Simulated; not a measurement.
**ScH$_{2}$: strain energy, fitted**

ScH$_{2}$, Fm-3m, a = 4.763 Å. The structure is a COD entry; whether it is the stable form wasn't checked. The program: r2SCAN, PAW, 500 eV, Γ-centred 10×10×8 mesh on 6 atoms, Gaussian smearing 0.10 eV; no spin polarisation. Series: equal strain along all axes, cell held, atoms fixed by symmetry; x is the strain in per cent. y is the free energy over the unstrained cell, V0 = 9.007 Å³/atom.

```
x (%) y (meV/atom)
 -4.5         58.63
 -3.0         24.91
 -1.5          5.94
  0.0          0.00
  1.5          5.55
  3.0             ?
  4.5         45.76
```

Problem. Fit y = c2 x² + c3 x³ to the other rows, turn c2 into a modulus, and predict the missing energy.

Solution. Least squares on the rows shown. y = 2.5754 x² − 0.070328 x³. In eV per unit strain² c2 is 25.75; the stiffness is B for this strain (E = 9/2 B V0 ε², shape held): 2 × 25.75 × 160.2 / (9 × 9.007) = 102 GPa. At x = 3.0 the fit asked for gives 21.28 meV/atom. The run gave 21.22 meV/atom, so the fit is 0.06 meV/atom too high, within the rms miss on the fitted rows (0.09 meV/atom).

Cost: 7 of the runs behind this (r2SCAN single point; inputs of 6 atoms) took 9.8 to 14 s of wall time each (median 11 s), on one thread (processor not recorded). The program was a development build.
